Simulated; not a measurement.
Runs of the program on AlP. Symmetry: F-43m, No. 216, cubic system. The conventional cell has a = 5.451 Å, b = 5.451 Å, c = 5.451 Å, α = 90.00°, β = 90.00°, γ = 90.00°. Around P (site symmetry -43m) lie 4 Al at 2.36 Å. Around Al (site symmetry -43m) lie 4 P at 2.36 Å.

| task | level | spin | cell | k mesh | cutoff (eV) | smearing | gap on the mesh (eV) | pressure (GPa) |
| --- | --- | --- | --- | --- | --- | --- | --- | --- |
| phonons | RPBE+D4 | off | as given | 6 × 6 × 6 | 237 | gaussian 0.05 eV | (a) | - |
| single point | PBEsol | off | as given | 8 × 8 × 8 | 218 | gaussian 0.1 eV | 1.43 | 0.9 |
| relaxation of cell and atoms | PBEsol+D3(BJ) | collinear, ferromagnetic start | relaxed | 8 × 8 × 8 | - | fermi-dirac 0.05 eV | 1.40 | 0.0 |
| phonons | LDA | off | as given | 6 × 6 × 6 | 239 | tetrahedron | 1.43 | - |
| single point | LDA | off | as given | 8 × 8 × 8 | 219 | gaussian 0.02 eV | 1.44 | (b) |

Alike in all rows: potentials or basis all-electron LAPW, scalar-relativistic; basis error allowed 0.001 eV/atom.

Question: Estimate the missing entries.

Answer: (a) 1.65; (b) -0.9.

Caveats: the starting moments weren't kept (some runs).

A k mesh can miss the band edges.

Runs at the PBE level aren't shown here.

Wall time of the runs: LDA single point (2 atoms), 4.1 s; PBEsol single point (2 atoms), 4.1 s; LDA phonon run, 13 s; RPBE+D4 phonon run, 14 s; PBEsol+D3(BJ) cell relaxation (2 atoms), 25 s. They ran on one thread of Arm Neoverse V2. The times give a sense of scale, and aren't a controlled comparison. The hosts were shared with other jobs. The program was a development build.
